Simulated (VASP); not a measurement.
**A VASP 6.6.1 single-point calculation on H4C**

INCAR

```
ALGO = Damped
SIGMA = 0.02
NSW = 0
EDIFF = 1E-7
ISIF = 2
TIME = 0.5
IBRION = -1
ISMEAR = -1
LREAL = .FALSE.
ENCUT = 520
NELM = 57
LASPH = .TRUE.
NELMIN = 8
LWAVE = .FALSE.
PREC = Accurate
GGA = PE
LCHARG = .FALSE.
NBANDS = 12
```

KPOINTS

```
KPOINTS created by Atomic Simulation Environment
0
Gamma
8 8 8
0 0 0
```

POSCAR

```
H  C
 1.0000000000000000
    -2.2526877391000002    2.2526877391000002    2.3788382525000000
     2.2526877391000002   -2.2526877391000002    2.3788382525000000
     2.2526877391000002    2.2526877391000002   -2.3788382525000000
 H   C
   4   1
Cartesian
  1.6237460463661471  1.6237460463661471 -1.7503504994044221
 -1.6237460463661471  1.6237460463661471  1.7503504994044219
  1.6237460463661471 -1.6237460463661471  1.7503504994044221
  0.6289416927338536  0.6289416927338536  0.6284877530955778
  0.0000000000000000  0.0000000000000000 -0.0000000000000000
```

The recommended PBE PAW datasets give the neutral cell 8 valence electrons.

Command

```
mpirun -np 1 vasp_std
```

How does this run end, and what does it give?

It converged. Results: gap between bands v and c on the k mesh 7.86 eV; least direct gap on the k mesh 7.86 eV; pressure 1.5 GPa; largest force 0.21 eV/Å. Band v is the last that the valence electrons fill when counted band by band, and c is the next.

OSZICAR

```
N       E                     dE             d eps       ncg     rms           ort
DAV:   1     0.354076014310E+02    0.35408E+02   -0.37385E+03   708   0.613E+02
DAV:   2    -0.203399164514E+02   -0.55748E+02   -0.51304E+02   708   0.132E+02
DAV:   3    -0.267306190287E+02   -0.63907E+01   -0.62931E+01   708   0.527E+01
DAV:   4    -0.271961402147E+02   -0.46552E+00   -0.45943E+00   708   0.136E+01
DAV:   5    -0.272381525985E+02   -0.42012E-01   -0.41617E-01   708   0.425E+00
SDA:   6    -0.205958793568E+02    0.66423E+01   -0.61601E+01   708   0.123E+02   0.000E+00
DMP:   7    -0.235980957846E+02   -0.30022E+01   -0.38503E+00   708   0.812E+00  -0.125E+00
DMP:   8    -0.236780634353E+02   -0.79968E-01   -0.51570E+00   708   0.118E+01  -0.444E+00
DMP:   9    -0.239845565837E+02   -0.30649E+00   -0.10396E+00   708   0.143E+00   0.194E+00
DMP:  10    -0.240161050352E+02   -0.31548E-01   -0.28953E-01   708   0.857E-01  -0.833E-01
...
DMP:  15    -0.240435564770E+02   -0.18122E-03   -0.11779E-03   708   0.299E-03  -0.189E-03
DMP:  16    -0.240436296902E+02   -0.73213E-04   -0.74861E-04   708   0.130E-03   0.584E-04
DMP:  17    -0.240436699509E+02   -0.40261E-04   -0.11124E-04   708   0.182E-04   0.122E-04
DMP:  18    -0.240436739665E+02   -0.40156E-05   -0.58198E-05   708   0.137E-04  -0.619E-05
DMP:  19    -0.240436778752E+02   -0.39087E-05   -0.25459E-05   708   0.392E-05   0.351E-05
DMP:  20    -0.240436792549E+02   -0.13797E-05   -0.37732E-06   708   0.747E-06   0.232E-07
DMP:  21    -0.240436794650E+02   -0.21014E-06   -0.26205E-06   708   0.542E-06  -0.547E-07
DMP:  22    -0.240436796286E+02   -0.16360E-06   -0.79697E-07   708   0.112E-06   0.141E-06
DMP:  23    -0.240436796575E+02   -0.28870E-07   -0.13664E-07   708   0.317E-07  -0.130E-07
   1 F= -.24043680E+02 E0= -.24043680E+02  d E =-.393758E-10
```

Standard output (part)

```
POSCAR found type information on POSCAR H C
 POSCAR found :  2 types and       5 ions
 LDA part: xc-table for (Slater+PW92), standard interpolation
 POSCAR, INCAR and KPOINTS ok, starting setup
 WAVECAR not read
 entering main loop
 final diagonalization occupied
```

On sound settings PBE gives a gap of 7.86 eV on its mesh and a pressure of 1.5 GPa for the intended cell.

Cost: the VASP run behind this (5 atoms in its input) took 28 s of wall time on one MPI rank of Intel Xeon Platinum 8488C. The host was shared with other jobs.
